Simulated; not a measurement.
**SrCd under strain**

Theory: DFT PBEsol, scalar-relativistic, plane waves, PAW. Settings: 420 eV cutoff, 14×14×14 k-mesh, Gaussian smearing of 0.10 eV, no spin polarisation.

Starting point, cell and atoms relaxed:

```xyz
2
Lattice="3.9798 0.0000 0.0000 0.0000 3.9798 0.0000 0.0000 0.0000 3.9798" Properties=species:S:1:pos:R:3 pbc="T T T"
Sr    1.9899    1.9899    1.9899
Cd    0.0000    0.0000    0.0000
```

Deformation: shear that moves c along a by the strain times its height over the a-b plane, the cell held and the atoms relaxed, all within the symmetry that the strain leaves. Energies are extrapolated to zero smearing.

| strain (%) | ΔE (meV/atom) | a (Å) | b (Å) | c (Å) |
| --- | --- | --- | --- | --- |
| +0.0 | 0.0 | 3.980 | 3.980 | 3.980 |
| +2.0 | 0.9 | 3.980 | 3.980 | 3.981 |
| +4.0 | 3.5 | 3.980 | 3.980 | 3.983 |
| +6.0 | 8.0 | 3.980 | 3.980 | 3.987 |
| +8.0 | 14.4 | 3.980 | 3.980 | 3.993 |
| +12.0 | 32.9 | 3.980 | 3.980 | 4.008 |

Problem. What stiffness (1/V) d²E/dε² at zero strain does a cubic fit over all points give?

Solution. A cubic fit gives (1/V) d²E/dε² = 23 GPa at zero strain (the shear constant for this plane and direction).

Timing: 6 of the runs behind this (PBEsol single point; inputs of 2 atoms) needed 1.9 to 36 s of wall time each (median 26 s), on one thread of AMD EPYC 9R45 (Zen 5) or Intel Xeon Platinum 8488C (Sapphire Rapids). The hosts were shared, so the times are rough. The program was a development build.
